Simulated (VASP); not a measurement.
Write the native input for VASP 6.6.1 that does the following.

```
Task                    : density of states
Functional              : PBEsol
Dispersion              : D3(BJ)
Potentials or basis     : VASP PAW PBE potentials, release 64 (Se_GW, Ni_GW)
Cutoff                  : 550 eV
k mesh                  : 8 × 8 × 5
Occupations             : fermi-dirac, width 0.1 eV
Spin                    : collinear spin, antiferromagnetic start
Starting moments        : [0.0, 0.0, 1.0, -1.0] μB
Hubbard terms           : Ni d U = 5 eV
k mesh for the DOS      : 12 × 12 × 8
Occupations for the DOS : tetrahedron
Further INCAR settings  : ALGO = Normal; EDIFF = 1e-06
```

NiSe (Sederholmite):

```
CELL_PARAMETERS angstrom
3.66130 0.00000 0.00000
-1.83065 3.17078 0.00000
0.00000 0.00000 5.35620
ATOMIC_POSITIONS crystal
Se 0.66667 0.33333 0.75000
Se 0.33333 0.66667 0.25000
Ni 0.00000 0.00000 0.50000
Ni 0.00000 0.00000 0.00000
```

These files were run (other wordings do the same):

POSCAR

```
NiSe
1.0
    3.6613000000      0.0000000000      0.0000000000
   -1.8306500000      3.1707788109      0.0000000000
    0.0000000000      0.0000000000      5.3562000000
Se Ni
2 2
Direct
    0.6666666667      0.3333333333      0.7500000000
    0.3333333333      0.6666666667      0.2500000000
    0.0000000000      0.0000000000      0.5000000000
    0.0000000000      0.0000000000      0.0000000000
```

INCAR.step1

```
SYSTEM = NiSe
PREC = Accurate ; ENCUT = 550
EDIFF = 1E-6 ; ISMEAR = -1
SIGMA = 0.1 ; LREAL = .False.
LASPH = .True. ; NELM = 150
ALGO = Normal ; ISIF = 2
LWAVE = .False. ; LCHARG = .True.
ISPIN = 2 ; MAGMOM = 0 0 1 -1
LMAXMIX = 4 ; LDAU = .True.
LDAUTYPE = 2 ; LDAUL = -1 2
LDAUU = 0 5 ; LDAUJ = 0 0
LDAUPRINT = 1 ; GGA = PS
IVDW = 12
```

KPOINTS.step1

```
regular mesh
0
Gamma
  8 8 5
  0 0 0
```

INCAR.step2

```
SYSTEM = NiSe
PREC = Accurate ; ENCUT = 550
EDIFF = 1E-6 ; ISMEAR = -5
SIGMA = 0.1 ; LREAL = .False.
LASPH = .True. ; NELM = 150
ALGO = Normal ; ISIF = 2
LWAVE = .False. ; LCHARG = .False.
ISPIN = 2 ; MAGMOM = 0 0 1 -1
LORBIT = 11 ; LMAXMIX = 4
LDAU = .True. ; LDAUTYPE = 2
LDAUL = -1 2 ; LDAUU = 0 5
LDAUJ = 0 0 ; LDAUPRINT = 1
GGA = PS ; IVDW = 12
NEDOS = 1001 ; ICHARG = 11
```

KPOINTS.step2

```
regular mesh
0
Gamma
  12 12 8
  0 0 0
```

Potentials or basis: VASP PAW PBE potentials, release 64 (Se_GW, Ni_GW).

Run with:

```console
$ cat potpaw_PBE.64/Se_GW/POTCAR potpaw_PBE.64/Ni_GW/POTCAR > POTCAR
$ cp INCAR.step1 INCAR
$ cp KPOINTS.step1 KPOINTS
$ mpirun -np 1 vasp_std > vasp.out
$ cp INCAR.step2 INCAR
$ cp KPOINTS.step2 KPOINTS
$ mpirun -np 1 vasp_std > vasp.out
```

It gave:

- Net moment: 0.00 μB per cell
- Site moments: Se +0.00; Ni +1.28, -1.28 μB
- Valence electrons inside the program's atomic spheres: Se 3.82; Ni 9.59
- Dispersion energy per atom: -0.391 eV

It took 3.2 min on 1 thread of Intel(R) Xeon(R) Platinum 8488C (Sapphire Rapids), on a shared host, peak memory 0.36 GiB.
